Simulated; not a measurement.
Runs of the program on HfCo. It takes space group Pm-3m (No. 221, cubic). Conventional cell: a = 3.164 Å, b = 3.164 Å, c = 3.164 Å, α = 90.00°, β = 90.00°, γ = 90.00°. Hf (site symmetry m-3m) is surrounded by 8 Co at 2.74 Å. Around Co (site symmetry m-3m) lie 8 Hf at 2.74 Å.

| task | level | spin | fixed moment (μB) | k mesh | cutoff (eV) | points for each segment of the path | pressure (GPa) | moment (μB) |
| --- | --- | --- | --- | --- | --- | --- | --- | --- |
| single point | PBE | collinear, ferromagnetic start | 4.0 | 7 × 7 × 7 | 420 | - | 17.4 | 4.00 |
| single point | PBE | collinear, ferromagnetic start | 3.0 | 7 × 7 × 7 | 420 | - | 10.4 | 3.00 |
| single point | PBE | collinear, ferromagnetic start | 2.0 | 7 × 7 × 7 | 420 | - | 4.4 | 2.00 |
| single point | PBE | collinear, ferromagnetic start | 1.5 | 7 × 7 × 7 | 420 | - | 2.2 | 1.50 |
| single point | PBE | collinear, ferromagnetic start | 2.5 | 7 × 7 × 7 | 420 | - | (a) | 2.50 |
| band structure | r2SCAN | non-collinear, ferromagnetic start, SOC | - | 8 × 8 × 8 | 500 | 14 | 0.2 | (c) |
| single point | PBE | collinear, ferromagnetic start | 1.0 | 7 × 7 × 7 | 420 | - | 0.4 | 1.00 |
| single point | PBE | collinear, ferromagnetic start | 0.5 | 7 × 7 × 7 | 420 | - | (b) | 0.50 |

Alike in all rows: potentials or basis built-in PAW; cell as given; smearing fermi-dirac 0.05 eV.

Problem. Estimate the missing entries.

Solution. (a) 7.0; (b) -0.7; (c) 0.97.

Caveats: the total moment is fixed, so each spin has its own Fermi level (some runs); the thresholds are loose for stress (some runs); the magnetic or orbital state may not be the lowest (some runs); the PAW data sets come from PBE, with cores solved anew for the run's functional, which leaves a small shift of forces and pressure (some runs).

Wall time of the runs with 2 atoms in the input: PBE single point (7 runs), 0.93 to 1.1 s each; r2SCAN band structure with spin-orbit coupling, 34 s. They ran on 2 threads of Intel Xeon Platinum 8488C (Sapphire Rapids). Launch command: `dft run input.yaml --threads 2 --pin off --max-ram 5632MiB --backend cpu --events-out ev --progress --plain --runs-dir out`. This isn't a like-for-like benchmark. The hosts were shared, so the times are rough. The program was a development build.
